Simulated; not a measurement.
# SnSb (Fm-3m): exact exchange against the cheap answer (a further series), part 2 of 2

How far do hybrid functionals move SnSb (Fm-3m) from its cheap description, and at what price?

DFT at several levels, plane waves, PAW. Earlier steps stand in the parts before.

### 3 r²SCAN0 form (fraction 0.15)

File input.yaml:

```yaml
crystal:
  lattice:
    - [0.0, 3.0650000133, 3.0650000133]
    - [3.0650000133, 0.0, 3.0650000133]
    - [3.0650000133, 3.0650000133, 0.0]
  atoms:
    - { symbol: Sn, position: [0.0, 0.0, 0.0] }
    - { symbol: Sb, position: [0.5, 0.5, 0.5] }
basis:
  ecutwfc: 500
  ecutrho_ratio: 4
kpoints:
  mp_grid: { grid: [6, 6, 6] }
hamiltonian:
  xc: { exchange: r2scan, correlation: r2scan, exx: { coeff: 0.15 } }
scf:
  occupations: { method: gaussian, width: 0.05 }
  n_extra_bands: 9
output:
  forces: true
  stress: true
  eigenvalues: true
  populations: true
  dos: { projected: true, de: 0.02 }
```

The run is started by

```console
dft run input.yaml --threads 4 --pin off --max-ram 8192MiB --backend cpu --events-out ev --progress --plain --runs-dir out
```

What it wrote:

```text
Warning: output.stress: scf.convergence.dr2_threshold = 1e-7 eV (the SCF's general default) is looser than the 2e-10 eV advised for a printed stress (1e-10 eV for each atom of the cell: 2). What an SCF threshold leaves in a stress goes as its square root, and in the free energy as the threshold itself, and one threshold admits the most on a small cell: of the crystals measured, under no hybrid functional and no lock of the moments, on runs that ended without the residual-converged pass, on stresses that held no estimate of that error, the worst erred by over 100 MPa in a component at 1e-7 eV an atom and by under 5 at 1e-10. Set scf.convergence.dr2_threshold to 2e-10 eV or tighter. The threshold is an SCF's pass mark: one that does not reach it within its budget of iterations ends unconverged, or closes short of it on a stop that the run arms, and scf.convergence.dr2_threshold's page says what that costs each kind of run
Warning: output.stress: scf.exx.energy_threshold = 1e-6 eV is looser than the 2e-8 eV advised for a stress under a hybrid functional (1e-8 eV for each atom of the cell: 2). Every SCF of the exchange loop can meet its threshold on dr2 while the loop round them stops early: no threshold on dr2 bounds what that leaves in the stress. Set scf.exx.energy_threshold to 2e-8 eV or tighter. The threshold is the loop's pass mark: a loop that does not reach it within its budget of cycles ends unconverged, and scf.exx.energy_threshold's page has the law
Warning: RAYON_NUM_THREADS=4 ignored (pool sized by the plan → 4); use --threads N
scf.n_extra_bands = 9 over 15 filled bands (N_el = 29.0): the run solves 24 bands
Engine: dft, aarch64-unknown-linux-gnu
Pseudopotentials: kind: paw
Pseudopotential: Sn, paw, valence charge 14, recommended cutoff 500 eV (meta_gga), Sn.paw
Pseudopotential: Sb, paw, valence charge 15, recommended cutoff 500 eV (meta_gga), Sb.paw
Functional definition: unnamed
  parameter a_1 = 0.15
  exchange = (1 - a_1)*r2scan_x + a_1*exact_x
  correlation = r2scan_c
Crystal: 2 atoms, lattice volume = 57.587 Å³
Basis set: ecut = 500 eV, 1459 PW (Γ), exchange–correlation on 128×128×128 points (64 copies of the dense FFT grid, shifted against one another)
Bands: 24, of which v1, the nominal top of the filled ones, is band 15 counted from 1 (14 counted from 0)
Symmetry: 48 space group operations
Space group: Fm-3m (ITA 225), of the structure as read, at distance tolerance 3.9e-5 Å
k-points: 16 of 216
Non-local potential: Sn, projectors of the file, l = 0: 2, l = 1: 2, l = 2: 2, l = 3: 2
Non-local potential: Sb, projectors of the file, l = 0: 2, l = 1: 2, l = 2: 2, l = 3: 2
PAW form: soft (Blöchl's): semilocal exchange-correlation on the pseudo side does not see the compensation charge
PAW frozen core: Sn, regenerated for the run's functional, and the local potential with it (the file was generated under x = pbe(κ = 0.804, μ = 0.2195149727645171), c = pbe(β = 0.06672455060314922))
PAW frozen core: Sb, regenerated for the run's functional, and the local potential with it (the file was generated under x = pbe(κ = 0.804, μ = 0.2195149727645171), c = pbe(β = 0.06672455060314922))
PAW one-centre angular grid: Sn, 590 points (default); XC on 249 of its mesh's 2787 points in the sphere
PAW one-centre angular grid: Sb, 590 points (default); XC on 160 Gauss nodes
Initial density: superposition of atomic densities (neutral atoms: chi_scale 0, normalization atom), corrected by the library's trained network
Initial wavefunctions: pseudopotential atomic-orbital guess
Functional: x = r2scan, c = r2scan; τ floored in thin density (d = 2e-4 eV/Å³), warm-up for x = 0.85 r2scan + 0.15 exact, c = r2scan; τ floored in thin density (d = 2e-4 eV/Å³)
SCF iter   1: F=—  HF=-12537.700886 eV  |F-HF|=—  |Δ(HF+E_count)|=         —  Δρ=4.91e-3  dr2=4.94e-3  dr2_τ=1.11e-3  ethr=1.77e-3  ⟨swp⟩=12.8  Hψ=2015  notcnv=0
preconditioner: auto → none  [insulator: Δε(μ)=0.208 eV  Ē_g=13.085 eV  σ=0.050 eV  W_gap=0.60  n_scr=14 (ndim 8)  ℏωp=14.7 eV  f_vac=0.000  D(μ)=2.65/eV (n_scr^D=14)]
SCF iter   2: F=—  HF=-12537.717701 eV  |F-HF|=—  |Δ(HF+E_count)|=   1.68e-2  Δρ=2.33e-3  dr2=1.18e-3  dr2_τ=2.81e-5  ethr=1.70e-5  ⟨swp⟩=4.2  Hψ=1103  notcnv=0  defer=1
SCF iter   3: F=—  HF=-12537.718220 eV  |F-HF|=—  |Δ(HF+E_count)|=   5.18e-4  Δρ=4.15e-4  dr2=1.74e-4  dr2_τ=2.91e-6  ethr=4.06e-6  ⟨swp⟩=3.1  Hψ=691  notcnv=0
iter 4 solved again at ethr=9.82e-9 eV; its pass at ethr=6.01e-7 eV (dr2=2.85e-6 eV) is discarded
SCF iter   4: F=—  HF=-12537.718171 eV  |F-HF|=—  |Δ(HF+E_count)|=   4.82e-5  Δρ=8.39e-5  dr2=2.96e-6  dr2_τ=1.34e-7  ethr=9.82e-9  ⟨swp⟩=4.1  Hψ=1590  notcnv=0
SCF iter   5: F=—  HF=-12537.718172 eV  |F-HF|=—  |Δ(HF+E_count)|=   3.57e-7  Δρ=2.09e-5  dr2=2.99e-7  dr2_τ=4.13e-9  ethr=9.82e-9  ⟨swp⟩=3.1  Hψ=729  notcnv=0
SCF iter   6: F=—  HF=-12537.718172 eV  |F-HF|=—  |Δ(HF+E_count)|=   1.39e-7  Δρ=5.10e-6  dr2=2.37e-8  dr2_τ=4.26e-10  ethr=1.03e-9  ⟨swp⟩=3.9  Hψ=702  notcnv=0
SCF iter   7: F=—  HF=-12537.718172 eV  |F-HF|=—  |Δ(HF+E_count)|=   1.31e-8  Δρ=1.62e-6  dr2=2.82e-9  dr2_τ=5.50e-11  ethr=8.19e-11  ⟨swp⟩=3.5  Hψ=704  notcnv=0
SCF iter   8: F=-12537.718172 eV  HF=-12537.718172 eV  |F-HF|=1.51e-10  |Δ(HF+E_count)|=  1.89e-10  Δρ=3.98e-7  dr2=2.02e-10  dr2_τ=2.49e-12  ethr=9.73e-12  ⟨swp⟩=3.1  Hψ=751  notcnv=0
SCF 1 converged in 8 iterations: F = -12537.718172 eV  dr2 = 2.02e-10
Initial density: handed on by an earlier stage of this run
Initial wavefunctions: those handed on with the density
Functional: x = 0.85 r2scan + 0.15 exact, c = r2scan; τ floored in thin density (d = 2e-4 eV/Å³)
Frozen-core exchange: fock
iter 1 solved again at ethr=2.90e-6 eV; its pass at ethr=1.00e-1 eV (dr2=8.42e-4 eV) is discarded
[... 1 line left out ...]
preconditioner: auto → none  [insulator: Δε(μ)=0.281 eV  Ē_g=14.097 eV  σ=0.050 eV  W_gap=0.58  n_scr=14 (ndim 8)  ℏωp=14.7 eV  f_vac=0.001  D(μ)=2.45/eV (n_scr^D=14)]
SCF iter   2: F=—  HF=-12537.507601 eV  |F-HF|=—  |Δ(HF+E_count)|=   6.90e-5  Δρ=6.87e-4  dr2=2.37e-4  dr2_τ=2.39e-6  ethr=2.90e-6  ⟨swp⟩=2.0  Hψ=616  notcnv=0
SCF iter   3: F=—  HF=-12537.507635 eV  |F-HF|=—  |Δ(HF+E_count)|=   3.34e-5  Δρ=7.44e-5  dr2=4.91e-5  dr2_τ=7.05e-8  ethr=6.50e-7  ⟨swp⟩=2.9  Hψ=655  notcnv=0
SCF iter   4: F=—  HF=-12537.507636 eV  |F-HF|=—  |Δ(HF+E_count)|=   1.05e-6  Δρ=2.01e-5  dr2=4.76e-5  dr2_τ=5.26e-9  ethr=5.78e-9  ⟨swp⟩=4.0  Hψ=1070  notcnv=0
SCF iter   5: F=—  HF=-12537.508277 eV  |F-HF|=—  |Δ(HF+E_count)|=   6.42e-4  Δρ=1.72e-4  dr2=1.27e-5  dr2_τ=1.29e-7  ethr=5.94e-10  ⟨swp⟩=5.2  Hψ=1491  notcnv=0  defer=1
SCF iter   6: F=-12537.508276 eV  HF=-12537.508276 eV  |F-HF|=7.68e-8  |Δ(HF+E_count)|=   1.73e-6  Δρ=1.20e-5  dr2=6.01e-7  dr2_τ=5.58e-9  ethr=5.94e-10  ⟨swp⟩=4.1  Hψ=1006  notcnv=0
SCF 2 stopped early in 6 iterations: F = -12537.508276 eV  dr2 = 6.01e-7
hybrid outer 1: dexx = +6.603e-4 eV, tail = 4.11e-6 eV
Frozen-core exchange: fock
SCF iter   1: F=—  HF=-12537.508151 eV  |F-HF|=—  |Δ(HF+E_count)|=         —  Δρ=7.37e-6  dr2=2.00e-6  dr2_τ=6.12e-10  ethr=7.09e-8  ⟨swp⟩=4.2  Hψ=863  notcnv=0
preconditioner: auto → none  [insulator: Δε(μ)=0.276 eV  Ē_g=14.097 eV  σ=0.050 eV  W_gap=0.58  n_scr=14 (ndim 8)  ℏωp=14.7 eV  f_vac=0.001  D(μ)=2.45/eV (n_scr^D=14)]
SCF iter   2: F=—  HF=-12537.508151 eV  |F-HF|=—  |Δ(HF+E_count)|=   4.14e-8  Δρ=4.75e-6  dr2=1.94e-6  dr2_τ=4.15e-10  ethr=1.68e-10  ⟨swp⟩=4.4  Hψ=938  notcnv=0
SCF iter   3: F=—  HF=-12537.508252 eV  |F-HF|=—  |Δ(HF+E_count)|=   1.01e-4  Δρ=1.27e-5  dr2=1.34e-7  dr2_τ=1.22e-9  ethr=2.40e-11  ⟨swp⟩=5.0  Hψ=1225  notcnv=0  defer=1
SCF iter   4: F=—  HF=-12537.508251 eV  |F-HF|=—  |Δ(HF+E_count)|=   3.28e-8  Δρ=3.49e-6  dr2=1.27e-8  dr2_τ=3.73e-10  ethr=2.40e-11  ⟨swp⟩=4.0  Hψ=891  notcnv=0
SCF iter   5: F=-12537.508251 eV  HF=-12537.508251 eV  |F-HF|=2.64e-10  |Δ(HF+E_count)|=  2.51e-10  Δρ=8.55e-7  dr2=7.66e-9  dr2_τ=1.18e-11  ethr=1.60e-11  ⟨swp⟩=3.1  Hψ=674  notcnv=0
SCF 3 converged in 5 iterations: F = -12537.508251 eV  dr2 = 7.66e-9
  Residual-converged pass: ⟨swp⟩=3.0  Hψ=699  notcnv=0  max |occ|·‖R‖ = 2.4e-6 eV (tolerance 2.4e-6 eV)  dr2=7.68e-9  dr2_τ=1.28e-11  dr2_onsite=1.11e-10  max |Δocc| = 1.8e-22
hybrid outer 2: dexx = +5.121e-8 eV, tail = 1.58e-8 eV, Δε = 1.38e-3 eV (about 1.46e-4 eV left of the loop's levels)
hybrid SCF converged: 2 outer / 11 inner (+8 warm-up), last move |dexx| = 5.12e-8 eV, tail = 1.58e-8 eV
Stability not checked: this state was not tested for a lower state beside it, because the functional holds exact exchange (a hybrid, or Hartree-Fock), whose exchange loop this test does not read (fock_operator; see scf.lower_state_search)
Free energy (F): -12537.508252 eV
Frozen-core exchange: fock
Harris-Foulkes:  -12537.508252 eV  (|F-HF|=2.64e-10)
Internal energy: -12537.505186 eV  (E = F + TS)
E sigma→0 (E₀):  -12537.506719 eV
Entropy (-TS):   -0.003066 eV (-1.533 meV/atom)
Fermi energy:    9.694000 eV
--- Per-component energies (eV) ---
  E_band       = -310.912225
  E_kinetic    = 392.095110
  E_local      = -2454.222578  (includes V_loc(G=0)·N_el)
  E_nonlocal   = 329.564410
  E_hartree    = 1262.234321
  E_xc         = -432.279559
  E_vxc        = -178.071368  (∫ρ·V_xc dr)
  E_exx        = -53.140123  (= α·E_x^exact, valence–valence)
  E_paw        = -8778.297068  (= ΣΔE_a)
  E_vpaw       = -829.493392  (= ΣTr[D̂ρ^β])
  E_aug_tail   = -0.000001  (compensation charges beyond the density's cutoff)
  E_vtau       = 11.027177  (kinetic-family band-sum trace: ∫τ·v_τ [+ j·A + Jᵃ·Aᵃ] dr)
  E_ewald      = -2804.659511
  E_core_change = 1.199813  (= ΣΔE_core)
  E_smearing   = -0.003066  (= −TS)
  E_closure    = -0.000000  (closes the sum)
  Σ components = -12537.508252   (vs F -12537.508252, Δ=-1.82e-12)
--- Forces (eV/Å), atoms counted from 1 ---
  atom   1  Sn    -0.00000000     0.00000000     0.00000000
  atom   2  Sb     0.00000000     0.00000000    -0.00000000
  max |Σ_I F_I| component: 6.99e-29 eV/Å
--- Stress (GPa, compression-positive) ---
       -0.825546      -0.000000       0.000000
        0.000000      -0.825546      -0.000000
        0.000000      -0.000000      -0.825546
  P = ⅓ Tr σ = -0.8255 GPa (-8.255 kbar)
--- Band table (eV; the first three rows and the last of 16) ---
  k-point 0: bands = ["-21.2919", "-21.2919", "-21.2723", "-21.2723", "-21.2723", "-13.7565", "-13.7565", "-13.7396", "-13.7396", "-13.7396", "-3.3350", "7.6240", "8.7488", "8.7488", "8.7488", "15.3120", "15.3120", "15.3120", "16.1397", "16.1397", "16.1397", "18.0829", "18.8014", "18.8014"]
  k-point 1: bands = ["-21.2912", "-21.2912", "-21.2718", "-21.2714", "-21.2714", "-13.7602", "-13.7602", "-13.7394", "-13.7377", "-13.7377", "-2.9869", "5.2104", "8.8336", "8.8336", "10.5932", "13.8820", "13.8820", "14.3170", "16.1603", "16.8038", "16.8038", "20.2195", "20.7604", "20.7604"]
  k-point 2: bands = ["-21.2900", "-21.2900", "-21.2708", "-21.2694", "-21.2694", "-13.7682", "-13.7682", "-13.7391", "-13.7333", "-13.7333", "-1.9765", "2.4681", "9.1235", "9.1235", "11.3938", "12.0290", "12.0290", "12.9476", "17.8634", "18.6258", "18.6258", "23.7945", "24.1727", "24.1727"]
  k-point 15: bands = ["-21.2926", "-21.2885", "-21.2721", "-21.2678", "-21.2657", "-13.7837", "-13.7586", "-13.7406", "-13.7302", "-13.7245", "-0.1383", "2.3548", "4.3607", "5.5255", "9.1593", "14.1262", "14.7973", "18.3322", "18.4080", "19.7479", "23.0565", "23.2568", "24.2210", "24.2256"]
--- Löwdin populations: 2 sites ---
  site symbol       q [e]
     0     Sn     13.9446
     1     Sb     14.9914
  spilling = 0.002209 (of n_electrons = 29.000000)
```

It took 21 s on 4 threads of Arm Neoverse V2, shared host; peak memory 2.3 GiB.

This gives: volume 28.793 Å³/atom, pressure -0.83 GPa, metallic.

The density of states, summed over windows 1 eV wide (Fermi level at zero):

| from | to | total | Sb 5p | Sn 5p | Sn 5s | Sb 5s |
| --- | --- | --- | --- | --- | --- | --- |
| -7 | -6 | 0.48 | 0.11 | 0.03 | 0.22 | 0.11 |
| -6 | -5 | 0.24 | 0.08 | 0.05 | 0.07 | 0.05 |
| -5 | -4 | 0.60 | 0.28 | 0.23 | 0.05 | 0.03 |
| -4 | -3 | 0.95 | 0.50 | 0.38 | 0.04 | 0.02 |
| -3 | -2 | 1.23 | 0.69 | 0.45 | 0.04 | 0.03 |
| -2 | -1 | 1.13 | 0.69 | 0.35 | 0.04 | 0.03 |
| -1 | 0 | 1.01 | 0.58 | 0.28 | 0.09 | 0.03 |
| 0 | 1 | 0.85 | 0.35 | 0.27 | 0.15 | 0.05 |
| 1 | 2 | 0.28 | 0.09 | 0.11 | 0.04 | 0.02 |
| 2 | 3 | 0.64 | 0.13 | 0.43 | 0.02 | 0.03 |
| 3 | 4 | 1.38 | 0.32 | 0.71 | 0.05 | 0.10 |
| 4 | 5 | 1.11 | 0.25 | 0.38 | 0.05 | 0.06 |
| 5 | 6 | 1.26 | 0.33 | 0.42 | 0.04 | 0.03 |

Below -7 eV the file holds 1.5 more states, down to its end at -10 eV.

### 4 HSE06 form (screening 0.3 Å⁻¹)

input.yaml: that of step 3 with these lines changed.

```diff
@@ -9,3 +9,3 @@
 basis:
-  ecutwfc: 500
+  ecutwfc: 420
   ecutrho_ratio: 4
@@ -14,3 +14,3 @@
 hamiltonian:
-  xc: { exchange: r2scan, correlation: r2scan, exx: { coeff: 0.15 } }
+  xc: { preset: hse06, exx: { coeff: 0.25, omega: 0.3 } }
 scf:
```

The run is started by

```console
dft run input.yaml --threads 4 --pin off --max-ram 8192MiB --backend cpu --events-out ev --progress --plain --runs-dir out
```

What it wrote, cut to the lines that bear on the results:

```text
Warning: output.stress: scf.convergence.dr2_threshold = 1e-7 eV (the SCF's general default) is looser than the 2e-10 eV advised for a printed stress (1e-10 eV for each atom of the cell: 2). What an SCF threshold leaves in a stress goes as its square root, and in the free energy as the [...]
Warning: output.stress: scf.exx.energy_threshold = 1e-6 eV is looser than the 2e-8 eV advised for a stress under a hybrid functional (1e-8 eV for each atom of the cell: 2). Every SCF of the exchange loop can meet its threshold on dr2 while the loop round them stops early: no threshold on [...]
Warning: RAYON_NUM_THREADS=4 ignored (pool sized by the plan → 4); use --threads N
scf.n_extra_bands = 9 over 15 filled bands (N_el = 29.0): the run solves 24 bands
[...]
[... 4 set-up lines as earlier in the session ...]
[...]
Crystal: 2 atoms, lattice volume = 57.587 Å³
Basis set: ecut = 420 eV, 1139 PW (Γ), exchange–correlation on 60×60×60 points (8 copies of the dense FFT grid, shifted against one another)
[...]
hybrid outer 2: dexx = +2.612e-7 eV, tail = 1.48e-8 eV, Δε = 3.99e-3 eV (about 1.46e-4 eV left of the loop's levels)
hybrid SCF converged: 2 outer / 9 inner (+6 warm-up), last move |dexx| = 2.61e-7 eV, tail = 1.48e-8 eV
Stability not checked: this state was not tested for a lower state beside it, because the functional holds exact exchange (a hybrid, or Hartree-Fock), whose exchange loop this test does not read (fock_operator; see scf.lower_state_search)
Free energy (F): -12517.011336 eV
Frozen-core exchange: fock
[...]
E sigma→0 (E₀):  -12517.009731 eV
Entropy (-TS):   -0.003211 eV (-1.606 meV/atom)
Fermi energy:    9.781471 eV
[...]
--- Forces (eV/Å), atoms counted from 1 ---
  atom   1  Sn    -0.00000000     0.00000000     0.00000000
  atom   2  Sb     0.00000000    -0.00000000     0.00000000
[...]
--- Stress (GPa, compression-positive) ---
       -0.377196       0.000000       0.000000
        0.000000      -0.377196      -0.000000
        0.000000      -0.000000      -0.377196
  P = ⅓ Tr σ = -0.3772 GPa (-3.772 kbar)
--- Band table (eV; the first three rows and the last of 16) ---
[... band rows left out ...]
[...]
--- Löwdin populations: 2 sites ---
  site symbol       q [e]
     0     Sn     13.9546
     1     Sb     14.9819
  spilling = 0.002189 (of n_electrons = 29.000000)
```

It took 15 s on 4 threads of Arm Neoverse V2, shared host; peak memory 1.8 GiB.

In short: volume 28.793 Å³/atom, pressure -0.38 GPa, no gap.

Counts of states by energy window, in eV from the Fermi level:

| from | to | total | Sb 5p | Sn 5p | Sn 5s | Sb 5s |
| --- | --- | --- | --- | --- | --- | --- |
| -7 | -6 | 0.59 | 0.14 | 0.04 | 0.30 | 0.12 |
| -6 | -5 | 0.24 | 0.06 | 0.02 | 0.09 | 0.06 |
| -5 | -4 | 0.52 | 0.24 | 0.19 | 0.05 | 0.04 |
| -4 | -3 | 0.83 | 0.43 | 0.34 | 0.04 | 0.02 |
| -3 | -2 | 1.27 | 0.70 | 0.48 | 0.04 | 0.03 |
| -2 | -1 | 1.20 | 0.71 | 0.39 | 0.05 | 0.03 |
| -1 | 0 | 1.22 | 0.71 | 0.35 | 0.10 | 0.04 |
| 0 | 1 | 0.92 | 0.38 | 0.30 | 0.16 | 0.05 |
| 1 | 2 | 0.19 | 0.06 | 0.09 | 0.03 | 0.01 |
| 2 | 3 | 1.05 | 0.23 | 0.67 | 0.03 | 0.06 |
| 3 | 4 | 1.55 | 0.35 | 0.65 | 0.06 | 0.10 |
| 4 | 5 | 0.92 | 0.23 | 0.31 | 0.04 | 0.04 |
| 5 | 6 | 1.69 | 0.45 | 0.58 | 0.04 | 0.03 |

Below -7 eV the file holds 1.6 more states, down to its end at -10 eV.

### 5 All levels side by side

What follows sums up all 2 parts.

| level | exact exchange | gap on the mesh (eV) | change of gap (eV) | pressure (GPa) | wall time | CPU time |
| --- | --- | --- | --- | --- | --- | --- |
| PBE (earlier series) | 0.00 | metal | 0 | 1.5 | 0.51 s | 1.5 s |
| PBE0 form (fraction 0.35) | 0.35 | metal | 0 | -1.7 | 17 s | 63 s |
| r²SCAN0 form (fraction 0.15) | 0.15 | metal | 0 | -0.8 | 21 s | 77 s |
| HSE06 form (screening 0.3 Å⁻¹) | 0.25 | metal | 0 | -0.4 | 15 s | 55 s |

Changes count from PBE. Times are on 4 threads of Arm Neoverse V2, shared host; the hybrid runs also made densities of states.

Every hybrid shown leaves the cell metallic on this mesh. The pressure spans -1.7 to 1.5 GPa, negative where a level wants a smaller cell on this coarse mesh, whose own error is in all of them. «metal» means no gap on the mesh; bands that overlap can still move apart without opening one. The median run with exact exchange took 42 times the CPU time of the cheap one. The cutoffs differ: 500 eV for r²SCAN0 form (fraction 0.15), 420 eV otherwise. Gaps are over this coarse mesh alone, and total energies of different levels can't be compared. The program warned that the SCF threshold is loose for the stress of this hybrid run. For a metal under a hybrid functional this mesh is coarse. Spin–orbit coupling is left out, though the cell holds Sb; it can open a gap where p bands cross.
